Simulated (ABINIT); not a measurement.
# TaC (Fm-3m) in ABINIT: settings compared, part 2 of 2

ABINIT 10.8.3 (patched build). Earlier steps stand in the parts before.

### Step 3. Band structure, PBEsol

Input file run.abi:

```
ndtset 2

pp_dirpath "./"
pseudos "Ta.GGA_PBE-JTH.xml, C.GGA_PBE-JTH.xml"

acell 5.9409148474 5.9409148474 5.9409148474
rprim
     0.0000000000     0.7071067812     0.7071067812
     0.7071067812     0.0000000000     0.7071067812
     0.7071067812     0.7071067812     0.0000000000
ntypat 2
znucl 73 6
natom 2
typat 1 2
xred
     0.0000000000     0.0000000000     0.0000000000
     0.5000000000     0.5000000000     0.5000000000

ecut 19.0
pawecutdg 38.0

ixc -116133

occopt 3
tsmear 0.05 eV

nstep 100

iomode 3
prtwf 0
prteig 0
prtebands 0
enunit 1
prtden1 1
prtvha1 1
prtvclmb1 1
prtpot1 1

kptopt1 1
ngkpt1 10 10 10
nshiftk1 1
shiftk1 0.0 0.0 0.0
nband1 13
tolvrs1 1.0e-9

iscf2 -2
getden2 1
nband2 19
nbdbuf2 4
tolwfr2 1.0e-11
kptopt2 -9
ndivsm2 6
prteig2 1
prtvol2 -3
kptbounds2
     0.0000000000     0.0000000000     0.0000000000
     0.5000000000     0.0000000000     0.5000000000
     0.5000000000     0.2500000000     0.7500000000
     0.3750000000     0.3750000000     0.7500000000
     0.0000000000     0.0000000000     0.0000000000
     0.5000000000     0.5000000000     0.5000000000
     0.6250000000     0.2500000000     0.6250000000
     0.5000000000     0.2500000000     0.7500000000
     0.5000000000     0.5000000000     0.5000000000
     0.3750000000     0.3750000000     0.7500000000
```

Potentials or basis: JTH PAW PBE v2.0.

Launch:

```
> abinit run.abi > log 2>&1
```

run.abo:

```text
.Version 10.8.3 of ABINIT
 DATASET    1 : space group Fm -3 m (#225); Bravais cF (face-center cubic)
================================================================================
 Values of the parameters that define the memory need for DATASET  1.
     intxc =       0    ionmov =       0      iscf =      17    lmnmax =      18
     lnmax =       6     mgfft =      24  mpssoang =       3    mqgrid =    3001
     natom =       2  nloc_mem =       2    nspden =       1   nspinor =       1
    nsppol =       1      nsym =      48    n1xccc =       1    ntypat =       2
    occopt =       3   xclevel =       2
       mpw =         600          nfft =       13824          nkpt =          47
 PAW method is used; the additional fine FFT grid is defined by:
   mgfftf=        36    nfftf =     46656
================================================================================
================================================================================

 DATASET    2 : space group Fm -3 m (#225); Bravais cF (face-center cubic)
[... 1595 lines left out ...]
   4.20806    8.01816    8.87498   11.19407   11.24825   15.35870   16.96056   19.18665
  22.75068   24.67094   26.41843

== END DATASET(S) ==============================================================
================================================================================

 -outvars: echo values of variables after computation  --------
            acell      5.9409148474E+00  5.9409148474E+00  5.9409148474E+00 Bohr
           etotal1    -6.4807883220E+01
            fcart1    -0.0000000000E+00 -0.0000000000E+00 -0.0000000000E+00
                      -0.0000000000E+00 -0.0000000000E+00 -0.0000000000E+00
            rprim      0.0000000000E+00  7.0710678120E-01  7.0710678120E-01
                       7.0710678120E-01  0.0000000000E+00  7.0710678120E-01
                       7.0710678120E-01  7.0710678120E-01  0.0000000000E+00
           strten1     4.2734233623E-05  4.2734233623E-05  4.2734233623E-05
                       0.0000000000E+00  0.0000000000E+00  0.0000000000E+00
           xangst      0.0000000000E+00  0.0000000000E+00  0.0000000000E+00
                       2.2229999985E+00  2.2229999985E+00  2.2229999985E+00
             xred      0.0000000000E+00  0.0000000000E+00  0.0000000000E+00
                       5.0000000000E-01  5.0000000000E-01  5.0000000000E-01
 Calculation completed.
```

What came out:

```yaml
Free_energy: -1763.5123 eV
Pressure: -1.3 GPa
Band_gap_on_the_k_mesh: none (metal or under the smearing width)
Valence_electrons_inside_the_program's_atomic_spheres: Ta 10.73; C 2.48
```

Levels at the corners of the path, in eV from the Fermi level:
| point | band 5 | band 6 | band 7 | band 8 | band 9 | band 10 | band 11 | band 12 |
| --- | --- | --- | --- | --- | --- | --- | --- | --- |
| Γ | -14.75 | -1.30 | -1.30 | -1.30 | -0.38 | -0.38 | -0.38 | 0.72 |
| X | -12.63 | -4.55 | -4.55 | -1.68 | -1.68 | 2.71 | 4.21 | 4.21 |
| W | -11.72 | -5.25 | -4.95 | -4.95 | 1.70 | 1.70 | 4.22 | 5.06 |
| K | -11.84 | -5.87 | -4.84 | -3.78 | -0.56 | 3.25 | 4.11 | 6.43 |
| Γ | -14.75 | -1.30 | -1.30 | -1.30 | -0.38 | -0.38 | -0.38 | 0.72 |
| L | -10.24 | -8.73 | -5.44 | -5.44 | 2.81 | 2.81 | 3.81 | 5.45 |
| U | -11.84 | -5.87 | -4.84 | -3.78 | -0.56 | 3.25 | 4.11 | 6.43 |
| W | -11.72 | -5.25 | -4.95 | -4.95 | 1.70 | 1.70 | 4.22 | 5.06 |
| L | -10.24 | -8.73 | -5.44 | -5.44 | 2.81 | 2.81 | 3.81 | 5.45 |
| K | -11.84 | -5.87 | -4.84 | -3.78 | -0.56 | 3.25 | 4.11 | 6.43 |

Caveat: the PAW data sets were made with another functional, which shifts forces and pressure a little; spin-orbit coupling is left out, which moves the levels of the heavy elements.

### Step 4. Equation of state, LDA-PZ

Input file run.abi:

```
ndtset 7
getwfk -1
scalecart1 3*0.9795861087
scalecart2 3*0.9864848297
scalecart3 3*0.9932883884
scalecart4 3*1.0000000000
scalecart5 3*1.0066227096
scalecart6 3*1.0131594038
scalecart7 3*1.0196128224

pp_dirpath "./"
pseudos "Ta.LDA_PW-JTH.xml, C.LDA_PW-JTH.xml"

acell 3*1.0 Angstrom
rprim
     0.0000000000     2.2230000000     2.2230000000
     2.2230000000     0.0000000000     2.2230000000
     2.2230000000     2.2230000000     0.0000000000
ntypat 2
znucl 73 6
natom 2
typat 1 2
xred
     0.0000000000     0.0000000000     0.0000000000
     0.5000000000     0.5000000000     0.5000000000

ecut 544.227725 eV
pawecutdg 40.0

kptopt 1
ngkpt 10 10 10
nshiftk 1
shiftk 0.0 0.0 0.0

ixc 2

nband 13
occopt 3
tsmear 0.05 eV

nstep 100
tolvrs 1.0e-9

iomode 3
prtwf 1
prtden 0
prteig 0
prtebands 0
enunit 1
```

Potentials or basis: JTH PAW LDA v2.0.

Launch:

```
> abinit run.abi > log 2>&1
```

Hardware: 1 thread of Arm Neoverse V2, shared host.

The run converged. Its results:

| Item | Value |
| --- | --- |
| Equilibrium volume | 10.74 Å³/atom |
| Bulk modulus | 358 GPa |
| Pressure derivative of the bulk modulus | 4.2 |

Energy against volume, from the lowest point:
```
volume (Å³/atom)  energy (meV/atom)
          10.326              19.40
          10.546               4.15
          10.766               0.00
          10.985               5.76
          11.205              20.46
          11.425              43.19
          11.645              73.20
```

Caveat: pressures at fixed basis lie under the slope of the energies. Zero-point motion and thermal expansion aren't in these numbers.

### Step 5. Band structure, LDA-PZ

Input file run.abi:

```
# Datasets: ground state, then fixed potential
ndtset 2

# Pseudopotentials
pp_dirpath "./"
pseudos "Ta.LDA_PW-JTH.xml, C.LDA_PW-JTH.xml"

# Structure
acell 3*1.0 Angstrom
rprim
     0.0000000000     2.2230000000     2.2230000000
     2.2230000000     0.0000000000     2.2230000000
     2.2230000000     2.2230000000     0.0000000000
ntypat 2
znucl 73 6
natom 2
typat 1 2
xred
     0.0000000000     0.0000000000     0.0000000000
     0.5000000000     0.5000000000     0.5000000000

# Plane-wave basis
ecut 20.0
pawecutdg 40.0

# Exchange and correlation
ixc 2

# Bands and occupations
occopt 3
tsmear 0.05 eV

# SCF cycle
nstep 100

# Output
iomode 3
prtwf 0
prteig 0
prtebands 0
prtden1 1

# Dataset 1
kptopt1 1
ngkpt1 10 10 10
nshiftk1 1
shiftk1 0.0 0.0 0.0
nband1 13
tolvrs1 1.0e-9

# Dataset 2: bands along G-X-W-K-G-L-U-W-L-K
iscf2 -2
getden2 1
nband2 19
nbdbuf2 4
tolwfr2 1.0e-11
kptopt2 -9
ndivsm2 6
prteig2 1
prtvol2 -3
kptbounds2
     0.0000000000     0.0000000000     0.0000000000
     0.5000000000     0.0000000000     0.5000000000
     0.5000000000     0.2500000000     0.7500000000
     0.3750000000     0.3750000000     0.7500000000
     0.0000000000     0.0000000000     0.0000000000
     0.5000000000     0.5000000000     0.5000000000
     0.6250000000     0.2500000000     0.6250000000
     0.5000000000     0.2500000000     0.7500000000
     0.5000000000     0.5000000000     0.5000000000
     0.3750000000     0.3750000000     0.7500000000
```

Launch:

```
> abinit run.abi > log 2>&1
```

Hardware: 1 thread of Arm Neoverse V2, shared host.

The run converged. Its results:

```yaml
Free_energy: -1770.3541 eV
Pressure: -7.9 GPa
Band_gap_on_the_k_mesh: none (metal or under the smearing width)
Valence_electrons_inside_the_program's_atomic_spheres: Ta 10.75; C 2.49
```

Levels at the corners of the path, in eV from the Fermi level:
| point | band 5 | band 6 | band 7 | band 8 | band 9 | band 10 | band 11 | band 12 |
| --- | --- | --- | --- | --- | --- | --- | --- | --- |
| Γ | -14.61 | -1.30 | -1.30 | -1.30 | -0.37 | -0.37 | -0.37 | 0.71 |
| X | -12.49 | -4.51 | -4.46 | -1.64 | -1.64 | 2.69 | 4.17 | 4.17 |
| W | -11.57 | -5.22 | -4.88 | -4.88 | 1.70 | 1.70 | 4.18 | 5.05 |
| K | -11.69 | -5.82 | -4.76 | -3.75 | -0.54 | 3.22 | 4.07 | 6.41 |
| Γ | -14.61 | -1.30 | -1.30 | -1.30 | -0.37 | -0.37 | -0.37 | 0.71 |
| L | -10.06 | -8.67 | -5.42 | -5.42 | 2.78 | 2.78 | 3.77 | 5.59 |
| U | -11.69 | -5.82 | -4.76 | -3.75 | -0.54 | 3.22 | 4.07 | 6.41 |
| W | -11.57 | -5.22 | -4.88 | -4.88 | 1.70 | 1.70 | 4.18 | 5.05 |
| L | -10.06 | -8.67 | -5.42 | -5.42 | 2.78 | 2.78 | 3.77 | 5.59 |
| K | -11.69 | -5.82 | -4.76 | -3.75 | -0.54 | 3.22 | 4.07 | 6.41 |

Caveat: spin-orbit coupling is left out, which moves the levels of the heavy elements.

### Step 6. The runs side by side

```tsv
task	level	potentials or basis	cutoff (eV)	fine-grid cutoff	gap on the mesh (eV)	pressure (GPa)
band structure	PBE	PseudoDojo NC SR PBE v0.4.1 standard	1116	-	none	6.4
band structure	PBEsol	JTH PAW PBE v2.0	517	1034.03 eV	none	-1.3
equation of state	LDA-PZ	JTH PAW LDA v2.0	544	1088.46 eV	-	-
band structure	LDA-PZ	JTH PAW LDA v2.0	544	1088.46 eV	none	-7.9
```

Alike in all rows: no spin polarisation; cell as given; k mesh 10 × 10 × 10; smearing fermi-dirac 0.05 eV.

Caveats: spin-orbit coupling is left out, which moves the levels of the heavy elements (some runs); the PAW data sets were made with another functional, which shifts forces and pressure a little (some runs); pressures at fixed basis lie under the slope of the energies (some runs).

Absolute energies hang on the potentials; compare differences alone.
